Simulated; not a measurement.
**GaAs on a mismatched substrate**

These are results of DFT r2SCAN, scalar-relativistic, plane waves, PAW, not measurements. (500 eV cutoff, 12×12×4 k-mesh, Gaussian smearing of 0.02 eV, no spin polarisation)

Reference structure (relaxed):

```
CELL_PARAMETERS angstrom
3.99337 0.00000 0.00000
-1.99668 3.45836 0.00000
0.00000 0.00000 6.58822
ATOMIC_POSITIONS crystal
Ga 0.33333 0.66667 0.00009
Ga 0.66667 0.33333 0.50009
As 0.33333 0.66667 0.37391
As 0.66667 0.33333 0.87391
```

The a-b plane is strained alike in both directions, as on a substrate, while c and the atoms relax within the symmetry that the strain leaves. Stress is positive in compression; energies are free energies at the smearing used, per atom.

```
strain (%) c (Å)  σ in plane (GPa)  ΔE (meV/atom)
      -1.5  6.6222              2.84           5.93
      +0.0  6.5882              0.02           0.00
      +1.5  6.5544             -2.46           5.36
```

**Question.** Get the biaxial modulus twice, from the stresses and from the energies of the innermost pair.

**Answer.** From stress: M = −Δσ/Δε = (2.84 − (-2.46)) / 0.030 = 177 GPa. Two in-plane directions each store σε/2, so the energy density is Mε²: M = (mean ΔE)/(V ε²) = 5.65 meV / (22.747 Å³ × 0.015²) × 0.16022 GPa Å³/meV = 177 GPa. The two agree.

**Question.** How does c respond, and up to what thickness can a film with 1 % or 2 % misfit stay coherent on a thick substrate?

**Answer.** c answers with ε_c = −0.34 ε. In an isotropic solid that ratio is 2ν/(1 − ν), so ν = r/(2 + r) = 0.15. A film of thickness h stores Mε²h per area, 17.7 mJ/m² per nm at 1 %. The Matthews–Blakeslee balance for pure edge misfit dislocations, h = b/(8πf(1 + ν)) × (ln(h/b) + 1), with b taken as the in-plane vector a = 3.99 Å, solved by iteration, gives 4.8 nm at f = 1 % and 1.7 nm at 2 %. This is an isotropic estimate in which the moduli cancel; the real Burgers vector, glide system, anisotropy and slow kinetics can shift it by a factor of a few, mostly upward.

This wurtzite form isn't the usual stable structure of the compound.

Cost: 3 runs of about 9 core-minutes in all, on AMD EPYC 7R43 (Zen 3) (shared hosts).